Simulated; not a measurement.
The cell is SiO₂ (I-42d) from a database structure; cell and atoms were relaxed with r2SCAN. Space group I-42d (No. 122), tetragonal; a = 4.946 Å, c = 7.314 Å in the conventional setting, 14.91 Å³ an atom. Around Si lie 4 O at 1.61 Å; around O lie 2 Si at 1.61 Å.

```yaml
crystal:
  lattice:
    - [-2.47315, 2.47315, 3.65685]
    - [2.47315, -2.47315, 3.65685]
    - [2.47315, 2.47315, -3.65685]
  atoms:
    - { symbol: Si, position: [0.00000, 0.00000, 0.00000] }
    - { symbol: Si, position: [0.75000, 0.25000, 0.50000] }
    - { symbol: O, position: [0.37500, 0.22313, 0.34813] }
    - { symbol: O, position: [0.97313, 0.62500, 0.84813] }
    - { symbol: O, position: [0.77687, 0.12500, 0.15187] }
    - { symbol: O, position: [0.87500, 0.02687, 0.65187] }
```

3 runs of the program on this cell differ in the functional (and in the settings that go with it). Levels are in eV from each run's valence top; v1 is the last filled band, c1 the first empty one.

Run A, mean stress -0.1 GPa (compression positive):

| point | v4 | v3 | v2 | v1 | c1 | c2 |
| --- | --- | --- | --- | --- | --- | --- |
| Γ | -1.58 | -0.76 | 0.00 | 0.00 | 8.49 | 11.60 |
| X | -1.03 | -1.03 | -0.34 | -0.34 | 11.83 | 11.83 |
| P | -1.05 | -1.05 | -0.46 | -0.46 | 12.19 | 12.19 |
| N | -1.58 | -0.82 | -0.50 | -0.15 | 11.02 | 11.56 |
| M | -1.58 | -1.58 | -0.32 | -0.32 | 11.60 | 11.60 |
| S | -1.48 | -1.20 | -0.66 | -0.27 | 11.92 | 12.05 |

Run B, mean stress 0.0 GPa (compression positive):

| point | v4 | v3 | v2 | v1 | c1 | c2 |
| --- | --- | --- | --- | --- | --- | --- |
| Γ | -1.58 | -0.76 | 0.00 | 0.00 | 7.72 | 10.81 |
| X | -1.03 | -1.03 | -0.34 | -0.34 | 11.05 | 11.05 |
| P | -1.05 | -1.05 | -0.46 | -0.46 | 11.41 | 11.41 |
| N | -1.57 | -0.82 | -0.50 | -0.15 | 10.24 | 10.78 |
| M | -1.57 | -1.57 | -0.32 | -0.32 | 10.81 | 10.81 |
| S | -1.48 | -1.19 | -0.66 | -0.27 | 11.14 | 11.26 |

Run C, mean stress 0.0 GPa (compression positive):

| point | v4 | v3 | v2 | v1 | c1 | c2 |
| --- | --- | --- | --- | --- | --- | --- |
| Γ | -1.56 | -0.72 | 0.00 | 0.00 | 6.56 | 9.72 |
| X | -0.98 | -0.98 | -0.34 | -0.34 | 9.88 | 9.88 |
| P | -1.01 | -1.01 | -0.44 | -0.44 | 10.25 | 10.25 |
| N | -1.50 | -0.79 | -0.49 | -0.15 | 9.07 | 9.60 |
| M | -1.50 | -1.50 | -0.31 | -0.31 | 9.64 | 9.64 |
| S | -1.42 | -1.14 | -0.64 | -0.26 | 9.97 | 10.10 |

Q: Match the runs to r2SCAN, HSE06, PBE0.

A: A is PBE0, B is HSE06, C is r2SCAN. In order of the gap: r2SCAN 6.56, HSE06 7.72, PBE0 8.49 eV.

The values are computed, spin-unpolarised, and not measurements.

The program warns that its thresholds are loose for a hybrid's stress.

The meshes of the hybrids are coarse, so their gaps aren't converged to the digits shown.

Wall times with 6 atoms in the input: PBE band structure, 5.5 s; r2SCAN single point, 8.8 s; PBE relaxation, 10 s; r2SCAN relaxation, 27 s; PBE0 single point, 36 s; HSE06 single point, 37 s. They ran on 4 threads of Arm Neoverse V1. Launch command: `dft run input.yaml --threads 4 --pin off --max-ram 6451MiB --backend cpu --events-out ev --progress --plain --runs-dir out`. The times give a sense of scale, and aren't a controlled comparison. The hosts were shared, so the times are rough. The program was a development build.
